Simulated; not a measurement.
## LaS under compression and expansion

```cif
data_structure
_symmetry_space_group_name_H-M 'P 1'
_symmetry_Int_Tables_number 1
_cell_length_a 4.1600
_cell_length_b 4.1600
_cell_length_c 4.1600
_cell_angle_alpha 60.000
_cell_angle_beta 60.000
_cell_angle_gamma 60.000
_cell_volume 50.91
loop_
_atom_site_label
_atom_site_type_symbol
_atom_site_fract_x
_atom_site_fract_y
_atom_site_fract_z
_atom_site_occupancy
La1 La 0.00000 0.00000 0.00000 1
S1 S 0.50000 0.50000 0.50000 1
```

The runs use the primitive cell with vectors (0.000, 2.942, 2.942), (2.942, 0.000, 2.942), (2.942, 2.942, 0.000) Å, to which the k mesh refers.

The conventional cell has a = 5.883 Å, b = 5.883 Å, c = 5.883 Å, α = 90.00°, β = 90.00°, γ = 90.00°. La (atom 1) is surrounded by 6 S at 2.94 Å. S (atom 2) has 6 La at 2.94 Å as nearest neighbours.

The cell is the one relaxed in the Materials Project (mp-2350), not relaxed further here; entries there can be hypothetical.

Spin–orbit coupling is left out, though it moves levels of the heavy atoms by tenths of an eV or more.

Levels of theory: DFT, r2SCAN, all-electron LAPW, scalar-relativistic; DFT, r2SCAN, PAW with the program's default frozen-core files, scalar-relativistic.

For LAPW: a Γ-centred 11×11×11 k mesh, Fermi–Dirac smearing of 0.05 eV, basis error target 0.5 meV/atom, no spin polarisation. PAW takes a cutoff of 500 eV at this cell (files made with PBE, cores remade for this functional). The runs share mesh, smearing and spin set-up. Plane-wave (PAW) pressures include the program's estimate of the Pulay term.

The cell above is scaled evenly, with fractional coordinates and shape held.

```json
{"V/V(cell)": "0.9405", "V (Å³/atom)": "23.939", "P, LAPW (GPa)": "6.28", "P, PAW (GPa)": "6.24", "free energy over the lowest listed, PAW (meV/atom)": "29.2"}
{"V/V(cell)": "0.9800", "V (Å³/atom)": "24.945", "P, LAPW (GPa)": "2.09", "P, PAW (GPa)": "2.06", "free energy over the lowest listed, PAW (meV/atom)": "3.6"}
{"V/V(cell)": "1.0000", "V (Å³/atom)": "25.454", "P, LAPW (GPa)": "0.29", "P, PAW (GPa)": "0.26", "free energy over the lowest listed, PAW (meV/atom)": "0.0"}
{"V/V(cell)": "1.0200", "V (Å³/atom)": "25.963", "P, LAPW (GPa)": "-1.33", "P, PAW (GPa)": "-1.36", "free energy over the lowest listed, PAW (meV/atom)": "1.8"}
{"V/V(cell)": "1.0600", "V (Å³/atom)": "26.981", "P, LAPW (GPa)": "-4.08", "P, PAW (GPa)": "-4.10", "free energy over the lowest listed, PAW (meV/atom)": "19.4"}
```

Task: What do Birch–Murnaghan fits to the pressures give?

Result: LAPW: V0 = 25.54 Å³/atom, B0 = 84 GPa, B0′ = 4.5; PAW: V0 = 25.53 Å³/atom, B0 = 84 GPa, B0′ = 4.5.

PAW's V0 lies -0.03 % from the all-electron value and its B0 0.0 %. Symmetry fixes shape and coordinates here, so this is the relaxed modulus.

Run times: 9 timed runs behind this (inputs of 2 atoms) took 9.2 to 28 s of wall time each (median 18 s), on one thread (processor not recorded). The program was a development build.
